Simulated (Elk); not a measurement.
**Fe: near-edge spectrum at the Fe L3 edge**

```
CELL_PARAMETERS angstrom
-1.43900 1.43900 1.43900
1.43900 -1.43900 1.43900
1.43900 1.43900 -1.43900
ATOMIC_POSITIONS crystal
Fe 0.00000 0.00000 0.00000
```

The cell comes from COD entry 9013474, which wasn't checked; take it as a given geometry. It was measured hot, at 722 K.

Runs of this kind can end on a higher state of the open shell or of the magnetic order, so this needn't be the ground state of the method.

Computed with Elk 11.2.3 with local patches, DFT, PBE, all-electron APW+lo, Dirac cores, scalar-relativistic bands with second-variational spin-orbit coupling.

Sampling and basis: a Γ-centred 16×16×16 k mesh, Fermi–Dirac smearing of 0.272 eV, R·Kmax = 8 on the mean sphere radius, lmax = 10, spin-polarised from start moments Fe up, magnetisation along z, ending with a spin moment of 2.20 μB in the cell; no run of a second program bears this one out, and levels, gaps and moments can depend on Elk's basis and start; second-variational spin–orbit splittings of p shells run somewhat low.

The Fe 2p shell is put among the bands by a local orbital, and Im ε is summed over dipole transitions between independent particles: no core hole and no many-body shifts, Lorentzian width 0.27 eV, then smoothed by a Gaussian of σ = 0.45 eV. The mean is that of the xx, yy and zz components. Energies count from the threshold (the core level to the lowest empty state), 687 eV on the Kohn–Sham scale; measured edges lie higher. Transitions from the deeper spin–orbit partner start 12.7 eV higher and lie outside the range shown. Heights depend on the basis, and the smearing of the occupations adds weight just under the threshold. Peak positions grow less certain, by 1 to 2 eV, past some 12 eV over an onset, and fine ripples come from the finite k mesh.

Intensity scaled to 100 at the maximum of the mean:

| E − threshold (eV) | mean | E ∥ x | E ∥ y | E ∥ z |
| --- | --- | --- | --- | --- |
| -1.4 | 5 | 5 | 5 | 5 |
| -0.5 | 14 | 14 | 14 | 14 |
| 0.3 | 37 | 37 | 37 | 36 |
| 1.1 | 79 | 80 | 80 | 77 |
| 1.9 | 98 | 96 | 96 | 101 |
| 2.8 | 55 | 54 | 54 | 56 |
| 3.6 | 26 | 26 | 26 | 26 |
| 4.4 | 17 | 17 | 17 | 17 |
| 5.3 | 12 | 12 | 12 | 12 |
| 6.1 | 9 | 9 | 9 | 9 |
| 6.9 | 8 | 8 | 8 | 8 |
| 7.7 | 11 | 11 | 11 | 11 |
| 8.6 | 15 | 15 | 15 | 15 |
| 9.4 | 15 | 15 | 15 | 15 |
| 10.2 | 14 | 14 | 14 | 14 |
| 11.0 | 14 | 14 | 14 | 14 |

List the distinct peaks of the mean spectrum (prominence of 5 units or more within this range), on the full energy grid.

1.8 eV (100).

Cost: the Elk run behind this took 14 min on one thread (processor not recorded).
